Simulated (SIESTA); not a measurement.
Fe2O3 (Hematite):

```
CELL_PARAMETERS angstrom
2.51900 1.45435 4.59067
-2.51900 1.45435 4.59067
0.00000 -2.90869 4.59067
ATOMIC_POSITIONS crystal
Fe 0.35530 0.35530 0.35530
Fe 0.14470 0.14470 0.14470
Fe 0.64470 0.64470 0.64470
Fe 0.85530 0.85530 0.85530
O 0.55590 0.25000 0.94410
O 0.25000 0.94410 0.55590
O 0.94410 0.55590 0.25000
O 0.44410 0.75000 0.05590
O 0.75000 0.05590 0.44410
O 0.05590 0.44410 0.75000
```

Base run:

| Quantity | Value |
| --- | --- |
| Program | SIESTA 5.4.2 |
| Functional | PBE |
| Potentials or basis | PseudoDojo 0.4 standard (PBE files) |
| Basis | SZ (energy shift 0.003 Ry) |
| Grid cutoff | 800 Ry |
| Energy shift | 0.003 Ry |
| k mesh | 5 × 5 × 5 |
| Occupations | fermi-dirac, width 0.05 eV |
| Spin | collinear spin, ferromagnetic start |
| Starting moments | [3.0, 3.0, 3.0, 3.0, 0.0, 0.0, 0.0, 0.0, 0.0, 0.0] μB |

Its results: band gap on the k mesh none (metal or under the smearing width); pressure -25.5 GPa; net moment 4.17 μB per cell; site moments Fe +1.00; O +0.03 μB; largest force 1.174 eV/Å.

Question: The run is repeated on the same cell with these changes: basis from SZ (energy shift 0.003 Ry) to TZP (energy shift 0.003 Ry; two zetas on semicore shells). What comes out?

Answer: Band gap on the k mesh none (metal or under the smearing width); pressure 1.2 GPa; net moment 15.72 μB per cell; site moments Fe +3.55; O +0.25 μB; largest force 0.659 eV/Å.

Caveats: short orbitals over semicore shells can move pressures by several GPa; the basis of atomic orbitals isn't converged, which shifts pressures, moduli and gaps; semilocal functionals often make such compounds metallic where correlation or magnetic order opens a gap, which also shifts bond lengths; only a ferromagnetic start was run, and an antiferromagnetic order may lie lower in energy; the basis has no polarisation orbitals (some runs); so large a pressure means that the cell lies far from this level's equilibrium, or that cutoff or potentials fall short (some runs); forces of over 1 eV/Å show positions far from the minimum, so gaps and moduli don't describe the material at rest (some runs).

Of two timed runs behind this (PBE band structure; inputs of 10 atoms), the shorter took 2.5 min of wall time and the longer 9.1 min, on one thread of Arm Neoverse V1. The hosts were shared with other jobs, which can slow a run.
